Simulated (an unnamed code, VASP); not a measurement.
**TiSi: VASP beside the unnamed code**

INCAR

```
SYSTEM = TiSi
PREC = Accurate ; ENCUT = 520
EDIFF = 1E-7 ; ISMEAR = -1
SIGMA = 0.05 ; LREAL = .False.
LASPH = .True. ; NELM = 60
ALGO = Normal ; ISIF = 2
LWAVE = .False. ; LCHARG = .False.
GGA = PE ; NBANDS = 15
```

Contents of KPOINTS:

```
Automatic mesh
0
Gamma
  7 10 10
  0 0 0
```

The input POSCAR:

```
TiSi
1.0
    3.7989490000      0.0000000000      0.0000000000
    0.0000000000      1.8066970000      2.1394810000
    0.0000000000     -1.8066970000      2.1394810000
Ti Si
1 1
Direct
    0.0000000000      0.0448360000      0.0448360000
    0.5000000000      0.5566640000      0.5566640000
```

File input.yaml:

```yaml
crystal:
  lattice:
    - [3.798949, 0.0, 0.0]
    - [0.0, 1.806697, 2.139481]
    - [0.0, -1.806697, 2.139481]
  atoms:
    - { symbol: Ti, position: [0.0, 0.044836, 0.044836] }
    - { symbol: Si, position: [0.5, 0.556664, 0.556664] }
hamiltonian:
  xc: pbe
  pseudopotentials: { kind: paw }
kpoints:
  mp_grid: { grid: [7, 10, 10] }
scf:
  occupations: { method: fermi_dirac, width: 0.05 }
output:
  forces: true
  stress: true
  eigenvalues: true
```

The cell comes from a database or a generator and needn't be the stable form of this composition.

Alike in both runs: task single point; functional PBE; k mesh 7 × 10 × 10; occupations fermi-dirac, width 0.05 eV; no spin polarisation.

|  | VASP | unnamed code |
| --- | --- | --- |
| version | VASP 6.6.1 | unnamed code |
| potentials or method | VASP PAW PBE potentials, release 64 (Ti_sv, Si) | unnamed-code PAW |
| plane-wave cutoff (eV) | 520 | 420 |
| valence electrons in the cell | 16 | 16 |

|  | VASP | unnamed code | unnamed code less VASP |
| --- | --- | --- | --- |
| gap on the k mesh at the Fermi level (eV) | none | none | - |
| pressure (GPa) | -0.2 | -0.1 | +0.07 |
| largest component of the traceless stress (GPa) | 1.06 | 1.03 | -0.029 |
| rms of the force components (eV/Å) | 0.026 | 0.026 | 0.0000 |

Atom by atom the forces differ by 0.000 eV/Å (rms over components). A gap of «none» marks a metal or a gap that the smearing closes. With one functional, cell and mesh, what is left measures potentials, basis and numerics.

How long it took:

- unnamed code: 2.2 s of wall time on 2 threads of an Arm Neoverse V2, started by `dft run input.yaml --threads 2 --pin off --max-ram 5120MiB --backend cpu --events-out ev --progress --plain --runs-dir out`.

Each run was timed once on a shared host, so it is rough. A time includes anything else that the run computed. The unnamed code was a development build.
